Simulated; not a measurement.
Computed with an electronic-structure code, DFT PBE, scalar-relativistic, plane waves, PAW, and for the lanthanide a 4f-in-core norm-conserving potential. Cutoff 690 eV, Γ-centred meshes of about 0.25 Å⁻¹ or finer for metals and 0.3 Å⁻¹ for insulators (2π included), Gaussian smearing. No spin polarisation.

All energies are static (0 K, no zero-point motion).

Two forms of SmZn were relaxed alike.

A.

```cif
data_structure
_symmetry_space_group_name_H-M 'P4/nmm:1'
_symmetry_Int_Tables_number 129
_cell_length_a 3.8601
_cell_length_b 3.8601
_cell_length_c 6.7184
_cell_angle_alpha 90.000
_cell_angle_beta 90.000
_cell_angle_gamma 90.000
_cell_volume 100.11
loop_
_atom_site_label
_atom_site_type_symbol
_atom_site_symmetry_multiplicity
_atom_site_Wyckoff_symbol
_atom_site_fract_x
_atom_site_fract_y
_atom_site_fract_z
_atom_site_occupancy
Sm1 Sm 2 c 0.50000 0.00000 0.16917 1
Zn1 Zn 2 c 0.50000 0.00000 0.62047 1
```

B.

```cif
data_structure
_symmetry_space_group_name_H-M 'Pm-3m'
_symmetry_Int_Tables_number 221
_cell_length_a 3.6250
_cell_length_b 3.6250
_cell_length_c 3.6250
_cell_angle_alpha 90.000
_cell_angle_beta 90.000
_cell_angle_gamma 90.000
_cell_volume 47.63
loop_
_atom_site_label
_atom_site_type_symbol
_atom_site_symmetry_multiplicity
_atom_site_Wyckoff_symbol
_atom_site_fract_x
_atom_site_fract_y
_atom_site_fract_z
_atom_site_occupancy
Sm1 Sm 1 b 0.50000 0.50000 0.50000 1
Zn1 Zn 1 a 0.00000 0.00000 0.00000 1
```

Problem. Which would you expect to be lower, and how large is the difference?

Solution. B is lower, by 212 meV/atom. A has space group P4/nmm (No. 129), 25.0 Å³/atom and no gap on its mesh; B has the caesium chloride type, space group Pm-3m (No. 221), 23.8 Å³/atom and no gap. Counting all near atoms (those within 1.25 times the shortest distance at each site; a plus sign parts nearer from farther groups), A has Sm 5+5, Zn 9+1 and B has Sm 8+6, Zn 8+6. The denser one is the lower, and pressure would at first widen the difference. Both come from trial cells of a structure search. B has the structure into which a cell as deposited in COD relaxes.

With atoms moved at random, B came back. A had no clear such test and can be a saddle point.

The lanthanide is trivalent by construction, without f bands, f moments or other valences.

Wall-clock times, where recorded: PBE phonon run, 2.1 min on 3 threads; PBE cell relaxation (4 runs, 2 to 4 atoms), 85 s to 11 min each on one thread. They ran on Intel Xeon at 2.5 GHz (Skylake/Cascade Lake). Launch command of the longest: `dft run input.yaml --threads 1 --pin off --max-ram 2816MiB --backend cpu --events-out ev --progress --plain --runs-dir out`. This isn't a like-for-like benchmark. The hosts were shared, so the times are rough. The program was a development build.
